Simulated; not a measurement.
NbH under changes of volume

One of the cells (10.248 Å³/atom); the others are scaled copies at fixed shape and fractional positions:

```
CELL_PARAMETERS angstrom
-1.60696 1.60696 1.98430
1.60696 -1.60696 1.98430
1.60696 1.60696 -1.98430
ATOMIC_POSITIONS crystal
Nb 0.00000 0.00000 0.00000
H 0.50000 0.50000 0.00000
```

The cell comes from a database or a generator and needn't be the stable form of this composition.

```yaml
Program: an electronic-structure code
Functional: PBE
Potentials_or_basis: built-in PAW
Cutoff: "420 eV (not typed: the program's choice for these potentials)"
k_mesh: 12 × 12 × 12
Occupations: fermi-dirac, width 0.05 eV
Spin: no spin polarisation
```

| volume (Å³/atom) | energy over the lowest point (meV/atom) | pressure (GPa) |
| --- | --- | --- |
| 9.633 | 16.37 | 10.9 |
| 9.838 | 5.41 | 6.3 |
| 10.043 | 0.13 | 2.0 |
| 10.248 | 0.00 | -1.8 |
| 10.453 | 4.57 | -5.3 |
| 10.658 | ? | ? |
| 10.863 | 26.05 | -11.3 |

Question: What does the run at 10.658 Å³/atom give?

Answer: Energy over the lowest point 13.38 meV/atom; pressure -8.5 GPa.

Worked out: A Birch-Murnaghan fit of order 3 (a polynomial in V^(-2/3)) to the other rows has its minimum at 10.15 Å³/atom with B0 = V·E''(V) = 190 GPa and B' = 3.8 at fixed shape and positions, which overstates the stiffness. It gives 13.38 meV/atom at 10.658 Å³/atom, against the run's 13.38, and -dE/dV = -8.4 GPa, against -8.5.

Energies are extrapolated to zero smearing.

Run times: 7 timed runs behind this (PBE single point; inputs of 2 atoms) needed 1.2 to 2.1 s of wall time each (median 1.5 s), on 2 threads of Intel Xeon at 2.7 GHz. Launch command: `dft run input.yaml --threads 2 --pin off --max-ram 5120MiB --backend cpu --events-out ev --progress --plain --runs-dir out`. The hosts were shared with other jobs. The program was a development build.
